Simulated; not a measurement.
Start of a relaxation, 1 CCl4 a cell, upright, over a top In site (InSb, F-43m (No. 216), (1 1 1) face):

```xyz
21
Lattice="9.2586 0.0000 0.0000 -4.6293 8.0182 0.0000 0.0000 0.0000 25.6142" Properties=species:S:1:pos:R:3 pbc="T T T"
Sb    4.6293    0.0000    8.0000
Sb    2.3147    4.0091    8.0000
Sb    0.0000    0.0000    8.0000
Sb   -2.3147    4.0091    8.0000
In   -2.3147    6.6819    8.9450
In    0.0000    2.6727    8.9450
In    2.3147    6.6819    8.9450
In    4.6293    2.6727    8.9450
Sb    2.3147    6.6819   11.9458
Sb    4.6293    2.6727   11.9458
Sb   -2.3147    6.6819   11.9458
Sb    0.0000    2.6727   11.9458
In    0.0000    5.3455   12.7147
In    2.3147    1.3364   12.7147
In    4.6293    5.3455   12.7147
In    6.9440    1.3364   12.7147
Cl    1.3022    7.3132   17.3465
C     0.8726    5.5957   17.1835
Cl   -0.1651    5.1125   18.5441
Cl    0.0000    5.3455   15.6547
Cl    2.3532    4.6113   17.1888
```

Theory: DFT PBE+D3(BJ), scalar-relativistic, plane waves, PAW. Settings: cutoff 420 eV, Γ-centred mesh 3×3×1 on the computed 21-atom cell, Gaussian smearing of 0.10 eV; no spin polarisation. A dipole correction removes the field between periodic images along c.

Atoms 1, 2, 3, 4, 5, 6, 7, 8 (counted from 1) are held. The cell is fixed. Force threshold 0.04 eV/Å.

```csv
step,E − E_final (eV),largest force (eV/Å)
1,0.373,0.661
2,0.338,0.326
3,0.322,0.127
4,0.310,0.190
5,0.293,0.179
6,0.269,0.159
7,0.246,0.149
8,0.212,0.128
9,0.157,0.249
10,0.094,0.230
11,0.070,0.178
12,0.060,0.190
13,0.037,0.172
14,0.027,0.108
15,0.018,0.092
16,0.013,0.072
17,0.011,0.046
18,0.009,0.067
19,0.007,0.088
20,0.006,0.074
21,0.005,0.068
22,0.004,0.044
23,0.003,0.019
24,0.002,0.019
25,0.001,0.030
26,0.000,0.029
```

Q: What is the final structure?

A:
```xyz
21
Lattice="9.2586 0.0000 0.0000 -4.6293 8.0182 0.0000 0.0000 0.0000 25.6142" Properties=species:S:1:pos:R:3 pbc="T T T"
Sb    4.6293    0.0000    8.0000
Sb    2.3147    4.0091    8.0000
Sb    0.0000    0.0000    8.0000
Sb   -2.3147    4.0091    8.0000
In   -2.3147    6.6819    8.9450
In    0.0000    2.6727    8.9450
In    2.3147    6.6819    8.9450
In    4.6293    2.6727    8.9450
Sb    2.3547    7.0091   11.8646
Sb    4.8707    2.5176   11.9266
Sb   -2.2546    6.6336   11.9539
Sb   -0.2782    2.4504   11.8629
In    0.2095    5.2088   12.1075
In    2.3067    1.4257   12.2146
In    4.5367    5.2849   12.2132
In    6.9343    1.3244   13.8617
Cl    2.1247    6.0346   16.9740
C     1.2818    4.7191   16.1321
Cl    0.6943    3.5148   17.2976
Cl   -0.1315    5.4095   15.2343
Cl    2.4051    3.9333   14.9693
```

The end is the local minimum or symmetric point that this start leads to. Slab atoms move by up to 1.1 Å, so the face has restacked or been rebuilt, and the fall in energy includes that. The slab is only 4.7 Å thick, so the energy isn't converged with thickness.

Cost: 1 run of about 57 core-minutes, on Intel Xeon Platinum 8488C (Sapphire Rapids) (shared hosts).